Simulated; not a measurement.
VN: strain energy, fitted

VN, P-6m2, a = 2.740 Å, c = 2.646 Å. This isn't the usual stable structure of the compound. The program: PBE, PAW, 420 eV, Γ-centred 24×24×20 mesh on 2 atoms, Gaussian smearing 0.10 eV; no spin polarisation. Series: equal strain along all axes, cell held, atoms fixed by symmetry; x is the strain in per cent. y is the free energy over the unstrained cell, V0 = 8.599 Å³/atom.

| x (%) | y (meV/atom) |
| --- | --- |
| -4.5 | 190.31 |
| -3.0 | ? |
| -1.5 | 19.14 |
| 0.0 | 0.00 |
| 1.5 | 17.20 |
| 3.0 | 65.64 |
| 4.5 | 140.83 |

**Question.** Fit y = c2 x² + c3 x³ to the other rows, turn c2 into a modulus, and predict the missing energy.

**Answer.** Least squares on the rows shown. y = 8.1693 x² − 0.27238 x³. In eV per unit strain² c2 is 81.69; the stiffness is B for this strain (E = 9/2 B V0 ε², shape held): 2 × 81.69 × 160.2 / (9 × 8.599) = 338 GPa. At x = -3.0 the fit asked for gives 80.88 meV/atom. The run gave 80.41 meV/atom, so the fit is 0.47 meV/atom too high, within twice the rms miss on the fitted rows (0.29 meV/atom).

Run times: 7 of the runs behind this (PBE single point; inputs of 2 atoms) took 5.9 to 12 s of wall time each (median 6.5 s), on one thread of Arm Neoverse V1 or Intel Xeon 6975P-C (Granite Rapids). The hosts were shared with other jobs. The program was a development build.
